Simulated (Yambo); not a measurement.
# CsH (Fm-3m) in Yambo: convergence with bands in self energy

Aim: find how far bands in self energy must go before the results for CsH settle, at PBEsol. This setting moves, with any that are tied to it; all else stays.

Program: Yambo 5.3.0. These are calculated values, not measurements. Logs are shortened: lines on timing, memory, paths and dates and some standing lists are left out, and cuts for length are marked.

## 1. The crystal as given

It takes space group Fm-3m (No. 225, cubic). The conventional cell has a = 6.376 Å, b = 6.376 Å, c = 6.376 Å, α = 90.00°, β = 90.00°, γ = 90.00°. Around Cs (site symmetry m-3m) lie 6 H at 3.19 Å. H (site symmetry m-3m) is surrounded by 6 Cs at 3.19 Å.

## 2. With bands in self energy 25

Contents of g0w03.in:

```
gw0
dyson
el_el_corr
rim_cut
HF_and_locXC
ppa
em1d
RandQpts= 1000000
RandGvec= 50 RL
EXXRLvcs= 72 Ry
VXCRLvcs= 72 Ry
Chimod= "HARTREE"
% BndsRnXp
 1 | 155 |
%
NGsBlkXp= 5 Ry
% LongDrXp
 1 | 1 | 1 |
%
PPAPntXp= 27.21138 eV
% GbndRnge
 1 | 25 |
%
GTermKind= "none"
DysSolver= "n"
ExtendOut
% QPkrange
 1 | 1 | 4 | 6 |
 4 | 4 | 4 | 6 |
%
```

Contents of scf.in:

```
&CONTROL
  calculation = 'scf'
  prefix = 'pwscf'
  outdir = './tmp'
  pseudo_dir = './pseudo'
/
&SYSTEM
  ibrav = 0
  A = 4.50851284
  nat = 2
  ntyp = 2
  ecutwfc = 72
  nbnd = 10
  occupations = 'smearing'
  smearing = 'fd'
  degauss = 0.00367493
  force_symmorphic = .true.
/
&ELECTRONS
  conv_thr = 4d-10
  electron_maxstep = 120
  mixing_beta = 0.5
/
ATOMIC_SPECIES
Cs   132.9055 Cs.upf
H      1.0080 H.upf
CELL_PARAMETERS alat
   0.0000000000    0.7071067807    0.7071067807
   0.7071067807    0.0000000000    0.7071067807
   0.7071067807    0.7071067807    0.0000000000
ATOMIC_POSITIONS alat
Cs     0.0000000000    0.0000000000    0.0000000000
H      0.7071067807    0.7071067807    0.7071067807
K_POINTS automatic
8 8 8 0 0 0
```

Contents of nscf.in:

```
&CONTROL
  calculation = 'nscf'
  prefix = 'pwscf'
  outdir = './tmp'
  pseudo_dir = './pseudo'
/
&SYSTEM
  ibrav = 0
  A = 4.50851284
  nat = 2
  ntyp = 2
  ecutwfc = 72
  nbnd = 155
  occupations = 'fixed'
  force_symmorphic = .true.
/
&ELECTRONS
  conv_thr = 1d-08
  diago_full_acc = .true.
  diago_thr_init = 1d-06
/
ATOMIC_SPECIES
Cs   132.9055 Cs.upf
H      1.0080 H.upf
CELL_PARAMETERS alat
   0.0000000000    0.7071067807    0.7071067807
   0.7071067807    0.0000000000    0.7071067807
   0.7071067807    0.7071067807    0.0000000000
ATOMIC_POSITIONS alat
Cs     0.0000000000    0.0000000000    0.0000000000
H      0.7071067807    0.7071067807    0.7071067807
K_POINTS automatic
6 6 6 0 0 0
```

Potentials or basis: PseudoDojo 0.4.1 SR PBEsol standard.

On the command line:

```console
$ OMP_NUM_THREADS=1 pw.x -in scf.in > scf.out
$ OMP_NUM_THREADS=1 pw.x -in nscf.in > nscf.out
$ cd tmp/pwscf.save; p2y; mv SAVE ../..; cd ../..
$ OMP_NUM_THREADS=1 yambo
$ mkdir -p g0w03; ln -s $PWD/g0w00/ndb.pp* g0w03/
$ mkdir -p g0w03; ln -s $PWD/g0w00/ndb.RIM g0w03/
$ OMP_NUM_THREADS=1 yambo -F g0w03.in -J g0w03 -C g0w03_out
```

The run converged. Its results:

```yaml
Band_gap_on_the_k_mesh_mean-field_level: 2.15 eV, direct
Quasiparticle_gap: 4.05 eV
Least_direct_quasiparticle_gap: 4.05 eV
Quasiparticle_gap_at_Γ: 9.75 eV
Band_gap_of_the_same_states_before_the_correction: 2.15 eV
```

## 3. With bands in self energy 45

Contents of g0w04.in:

```
gw0
dyson
el_el_corr
rim_cut
HF_and_locXC
ppa
em1d
RandQpts= 1000000
RandGvec= 50 RL
EXXRLvcs= 72 Ry
VXCRLvcs= 72 Ry
Chimod= "HARTREE"
% BndsRnXp
 1 | 155 |
%
NGsBlkXp= 5 Ry
% LongDrXp
 1 | 1 | 1 |
%
PPAPntXp= 27.21138 eV
% GbndRnge
 1 | 45 |
%
GTermKind= "none"
DysSolver= "n"
ExtendOut
% QPkrange
 1 | 1 | 4 | 6 |
 4 | 4 | 4 | 6 |
%
```

scf.in is that of step 2.

nscf.in is that of step 2.

Potentials or basis: PseudoDojo 0.4.1 SR PBEsol standard.

On the command line:

```console
$ OMP_NUM_THREADS=1 pw.x -in scf.in > scf.out
$ OMP_NUM_THREADS=1 pw.x -in nscf.in > nscf.out
$ cd tmp/pwscf.save; p2y; mv SAVE ../..; cd ../..
$ OMP_NUM_THREADS=1 yambo
$ mkdir -p g0w04; ln -s $PWD/g0w00/ndb.pp* g0w04/
$ mkdir -p g0w04; ln -s $PWD/g0w00/ndb.RIM g0w04/
$ OMP_NUM_THREADS=1 yambo -F g0w04.in -J g0w04 -C g0w04_out
```

It converged, with:

```
Band gap on the k mesh, mean-field level          : 2.15 eV, direct
Quasiparticle gap                                 : 4.15 eV
Least direct quasiparticle gap                    : 4.15 eV
Quasiparticle gap at Γ                            : 9.72 eV
Band gap of the same states before the correction : 2.15 eV
```

## 4. With bands in self energy 85

Contents of g0w05.in:

```
gw0
dyson
el_el_corr
rim_cut
HF_and_locXC
ppa
em1d
RandQpts= 1000000
RandGvec= 50 RL
EXXRLvcs= 72 Ry
VXCRLvcs= 72 Ry
Chimod= "HARTREE"
% BndsRnXp
 1 | 155 |
%
NGsBlkXp= 5 Ry
% LongDrXp
 1 | 1 | 1 |
%
PPAPntXp= 27.21138 eV
% GbndRnge
 1 | 85 |
%
GTermKind= "none"
DysSolver= "n"
ExtendOut
% QPkrange
 1 | 1 | 4 | 6 |
 4 | 4 | 4 | 6 |
%
```

scf.in is that of step 3.

nscf.in is that of step 3.

On the command line:

```console
$ OMP_NUM_THREADS=1 pw.x -in scf.in > scf.out
$ OMP_NUM_THREADS=1 pw.x -in nscf.in > nscf.out
$ cd tmp/pwscf.save; p2y; mv SAVE ../..; cd ../..
$ OMP_NUM_THREADS=1 yambo
$ mkdir -p g0w05; ln -s $PWD/g0w00/ndb.pp* g0w05/
$ mkdir -p g0w05; ln -s $PWD/g0w00/ndb.RIM g0w05/
$ OMP_NUM_THREADS=1 yambo -F g0w05.in -J g0w05 -C g0w05_out
```

Results (log left out):

| Property | Result |
| --- | --- |
| Band gap on the k mesh, mean-field level | 2.15 eV, direct |
| Quasiparticle gap | 4.18 eV |
| Least direct quasiparticle gap | 4.18 eV |
| Quasiparticle gap at Γ | 9.67 eV |
| Band gap of the same states before the correction | 2.15 eV |

## 5. With bands in self energy 155

Contents of g0w01.in:

```
gw0
dyson
el_el_corr
rim_cut
HF_and_locXC
ppa
em1d
RandQpts= 1000000
RandGvec= 50 RL
EXXRLvcs= 72 Ry
VXCRLvcs= 72 Ry
Chimod= "HARTREE"
% BndsRnXp
 1 | 155 |
%
NGsBlkXp= 5 Ry
% LongDrXp
 1 | 1 | 1 |
%
PPAPntXp= 27.21138 eV
% GbndRnge
 1 | 155 |
%
GTermKind= "none"
DysSolver= "n"
ExtendOut
% QPkrange
 1 | 1 | 4 | 6 |
 4 | 4 | 4 | 6 |
%
```

scf.in is that of step 4.

nscf.in is that of step 4.

Potentials or basis: PseudoDojo 0.4.1 SR PBEsol standard.

On the command line:

```console
$ OMP_NUM_THREADS=1 pw.x -in scf.in > scf.out
$ OMP_NUM_THREADS=1 pw.x -in nscf.in > nscf.out
$ cd tmp/pwscf.save; p2y; mv SAVE ../..; cd ../..
$ OMP_NUM_THREADS=1 yambo
$ mkdir -p g0w01; ln -s $PWD/g0w00/ndb.pp* g0w01/
$ mkdir -p g0w01; ln -s $PWD/g0w00/ndb.RIM g0w01/
$ OMP_NUM_THREADS=1 yambo -F g0w01.in -J g0w01 -C g0w01_out
```

Yambo's report:

```text
[... sections 02.01 to 02.04 as in the set-up run ...]

  [02.05] Energies & Occupations
  ==============================

  [X] === General ===
  [X] Electronic Temperature                        :  0.000000  0.000000 [eV K]
  [X] Bosonic    Temperature                        :  0.000000  0.000000 [eV K]
  [X] Finite Temperature mode                       : no
  [X] El. density                                   :  0.15432E+24 [cm-3]
  [X] Fermi Level                                   :  3.261177 [eV]

  [X] === Gaps and Widths ===
  [X] Conduction Band Min                           :  2.149379 [eV]
  [X] Valence Band Max                              :  0.000000 [eV]
  [X] Filled Bands                                  :   5
  [X] Empty Bands                                   :    6  155
  [X] Direct Gap                                    :  2.149379 [eV]
  [X] Direct Gap localized at k                     :   4
  [X] Indirect Gap                                  :  2.149379 [eV]
  [X] Indirect Gap between kpts                     :   4   4
  [X] Last valence band width                       :  1.775495 [eV]
  [X] 1st conduction band width                     :  2.995422 [eV]

 [03] Transferred momenta grid and indexing
 ==========================================

 IBZ Q-points                                      :  16
 BZ  Q-points                                      :  216

 K/Q-points units:
 rlu = crystal or reduced units; cc = cartesian coordinates; iku = interal k-units

 Q [ 1]         [rlu]:  0.000000  0.000000  0.000000
 Q [ 2]         [rlu]: -0.55480E-17 -0.55480E-17  0.16667
 Q [ 3]         [rlu]:  0.13231E-16  0.13231E-16  0.33333
[... 191 lines left out ...]
  -nlXC: non-Local XC (Hartree-Fock)

  QP [eV] @ K [1] (iku):  0.000000  0.000000  0.000000
   B=4 Eo= -7.89 E= -9.75 E-Eo= -1.86 Re(Z)=0.81 Im(Z)=-0.274323E-2 nlXC= -17.5920 lXC= -13.0834 So=  2.20140
   B=5 Eo= -1.78 E= -3.62 E-Eo= -1.85 Re(Z)=0.87 Im(Z)= -0.04046 nlXC=-12.02824 lXC= -8.35616 So=  1.55612
   B=6 Eo=  5.14 E=  6.02 E-Eo=  0.87 Re(Z)=0.84 Im(Z)=-0.208027E-2 nlXC= -3.38312 lXC= -7.90623 So= -3.48575

  QP [eV] @ K [4] (iku): -0.250000 -0.250000  0.250000
   B=4 Eo= -7.98 E= -9.85 E-Eo= -1.87 Re(Z)=0.81 Im(Z)=-0.198890E-2 nlXC= -17.5165 lXC= -12.9850 So=  2.21300
   B=5 Eo=  0.00 E= -1.52 E-Eo= -1.52 Re(Z)=0.80 Im(Z)=-0.167174E-2 nlXC= -13.4558 lXC= -10.1695 So=  1.38171
   B=6 Eo=  2.15 E=  2.66 E-Eo=  0.51 Re(Z)=0.85 Im(Z)=-0.124146E-2 nlXC= -2.86034 lXC= -6.52426 So= -3.06661

  [WR./g0w01//ndb.QP]-------------------------------------------------------------
   Lattice constants                                :  6.024447  6.024447  6.024447
   Coulomb cutoff potential                         : none
   Electronic Temperature                           :  0.000000 [K]
   Bosonic    Temperature                           :  0.000000 [K]
   Green`s function   energies                      : Perdew, Burke & Ernzerhof SOL(X)+Perdew, Burke & Ernzerhof SOL(C)
   wavefunctions                                    : Perdew, Burke & Ernzerhof SOL(X)+Perdew, Burke & Ernzerhof SOL(C)
   PPA    diel. fun.  energies                      : Perdew, Burke & Ernzerhof SOL(X)+Perdew, Burke & Ernzerhof SOL(C)
   wavefunctions                                    : Perdew, Burke & Ernzerhof SOL(X)+Perdew, Burke & Ernzerhof SOL(C)
   QP tot states                                    :   6
   GW solver                                        : Newton
   GW approximation                                 : PPA
   PPA imaginary Energy                             :  27.21138 ev
   RIM G`s                                          :   51
   RIM random pts                                   :  1000000
   dS/dw steps                                      :  2
   dS/dw step                                       :  0.100000 ev
   X G`s                                            :   89 used
   X G`s                                            :   89 disk
   X bands                                          :    1  155
   X poles                                          :  100.0000 o/o
   X e/h E range                                    : -1.000000 -1.000000 ev
   X Hxc Kernel                                     : HARTREE
   X BZ energy Double Grid                          : no
   X Optical Averaged directions                    : none
   Sc/G bands                                       :    1  155
   Sc/G damping                                     :  0.100000 ev
   Sc bands terminator                              : no
   Sx RL components                                 :   4621

   QP @ state[ 1 ] K range                          :  1  1
   QP @ state[ 1 ] b range                          :   4   6
   QP @ state[ 2 ] K range                          :   4   4
   QP @ state[ 2 ] b range                          :   4   6
   GF energies kind                                 : Perdew, Burke & Ernzerhof SOL(X)+Perdew, Burke & Ernzerhof SOL(C)
   GF WF`s kind                                     : Perdew, Burke & Ernzerhof SOL(X)+Perdew, Burke & Ernzerhof SOL(C)
   Xs energies kind                                 : Perdew, Burke & Ernzerhof SOL(X)+Perdew, Burke & Ernzerhof SOL(C)
   Xs WF`s kind                                     : Perdew, Burke & Ernzerhof SOL(X)+Perdew, Burke & Ernzerhof SOL(C)
```

Results:

```
Band gap on the k mesh, mean-field level          : 2.15 eV, direct
Quasiparticle gap                                 : 4.18 eV
Least direct quasiparticle gap                    : 4.18 eV
Quasiparticle gap at Γ                            : 9.64 eV
Band gap of the same states before the correction : 2.15 eV
```

## 6. Summary

```
bands in self energy  quasiparticle gap at the points computed (eV)
                  25                                          4.051
                  45                                          4.148
                  85                                          4.177
                 155                                          4.181
```

Against the tightest run, the quasiparticle gap at the points computed stays within 0.05 eV from 45 on. The tightest run that finished is the yardstick and may itself not be fully converged.

Caveats: this version prints the column dSc/dw multiplied by 27.2; spin-orbit coupling is left out, which moves the levels of the heavy elements.

Cost: 4 timed runs behind this (inputs of 2 atoms) took 19 to 80 s of wall time each, on one thread of Arm Neoverse V2. The hosts were shared, so the times are rough. The ground-state runs before Yambo's aren't counted.
